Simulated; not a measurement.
**MgS: band structure with r2SCAN**

MgS:

```xyz
4
Lattice="4.0346 0.0000 0.0000 -2.0173 3.4941 0.0000 0.0000 0.0000 6.4323" Properties=species:S:1:pos:R:3 pbc="T T T"
S     2.0173    1.1647    5.6556
S     0.0000    2.3294    2.4394
Mg    0.0000    2.3294    6.4050
Mg    2.0173    1.1647    3.1888
```

The cell comes from a database or a generator and needn't be the stable form of this composition.

| Quantity | Value |
| --- | --- |
| Program | unnamed code |
| Task | band structure |
| Functional | r2SCAN |
| Potentials or basis | all-electron LAPW, scalar-relativistic |
| Cutoff | 191 eV (chosen from the basis error) |
| Basis error allowed | 0.002 eV/atom |
| k mesh | 8 × 8 × 4 |
| Occupations | fermi-dirac, width 0.05 eV |
| Spin | no spin polarisation |

```json
{"Pressure": "0.0 GPa", "Largest force": "0.055 eV/Å", "Band gap on the k mesh": "4.12 eV, direct", "Band gap along the path": "4.12 eV, direct"}
```

Forces on the atoms (eV/Å):
```
S    0.000  0.000 -0.055
S    0.000  0.000 -0.055
Mg   0.000  0.000  0.055
Mg   0.000  0.000  0.055
```

Stress tensor (GPa, compression positive):
```
 0.06  0.00  0.00
 0.00  0.06  0.00
 0.00  0.00 -0.12
```

Levels at the corners of the path, in eV from the valence-band top:
| point | band 20 | band 21 | band 22 | band 23 | band 24 | band 25 | band 26 | band 27 | band 28 | band 29 |
| --- | --- | --- | --- | --- | --- | --- | --- | --- | --- | --- |
| Γ | -0.59 | -0.59 | -0.17 | -0.17 | 0.00 | 4.12 | 5.36 | 8.07 | 8.07 | 8.84 |
| M | -2.44 | -1.89 | -1.27 | -0.93 | -0.48 | 5.25 | 5.69 | 6.43 | 8.04 | 8.97 |
| K | -2.27 | -2.27 | -1.39 | -1.35 | -1.35 | 5.27 | 7.52 | 8.00 | 8.00 | 8.63 |
| Γ | -0.59 | -0.59 | -0.17 | -0.17 | 0.00 | 4.12 | 5.36 | 8.07 | 8.07 | 8.84 |
| A | -1.90 | -0.39 | -0.39 | -0.39 | -0.39 | 5.58 | 5.58 | 8.20 | 8.20 | 8.20 |
| L | -3.13 | -0.91 | -0.91 | -0.81 | -0.81 | 5.17 | 5.17 | 6.90 | 6.90 | 9.86 |
| H | -2.80 | -2.03 | -2.03 | -0.53 | -0.53 | 6.41 | 6.41 | 6.86 | 6.86 | 9.15 |
| A | -1.90 | -0.39 | -0.39 | -0.39 | -0.39 | 5.58 | 5.58 | 8.20 | 8.20 | 8.20 |

Wall time 16 s on 2 threads of Arm Neoverse V1 (shared host), peak memory 0.36 GiB.

r2SCAN opens gaps a little over a GGA but as a rule still falls short of measured ones.
